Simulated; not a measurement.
Crystal: NbAl3.

```
Nb Al
1.0
    -1.91698    1.91698    4.29245
     1.91698   -1.91698    4.29245
     1.91698    1.91698   -4.29245
Nb Al
1 3
Cartesian
  0.0000 0.0000 0.0000
  1.9170 0.0000 2.1462
  0.0000 1.9170 2.1462
  0.0000 0.0000 4.2925
```

The cell comes from a database or a generator and needn't be the stable form of this composition.

Base run:

| Item | Value |
| --- | --- |
| Program | unnamed code |
| Functional | PBEsol |
| Potentials or basis | all-electron LAPW, scalar-relativistic |
| Cutoff | 190 eV (chosen from the basis error) |
| Basis error allowed | 0.002 eV/atom |
| k mesh | 10 × 10 × 10 |
| Occupations | fermi-dirac, width 0.05 eV |
| Spin | no spin polarisation |

Its results: pressure -1.0 GPa.

Q: After a change of settings the same cell gave: pressure -0.1 GPa. Which change was it?
A. potentials or basis from all-electron LAPW, scalar-relativistic to all-electron LAPW, inner shells corrected to Dirac's equation
B. potentials or basis from all-electron LAPW, scalar-relativistic to all-electron PAW datasets made for the crystal
C. functional from PBEsol to r2SCAN
D. functional from PBEsol to LDA

A: C.

The runs don't all hold the same shells in valence.

Wall times with 4 atoms in the input: LDA band structure, 26 s; PBEsol band structure (4 runs), 15 to 28 s each; r2SCAN band structure, 29 s. They ran on 2 threads of Arm Neoverse V1. This isn't a like-for-like benchmark. The hosts were shared, so the times are rough. The program was a development build.
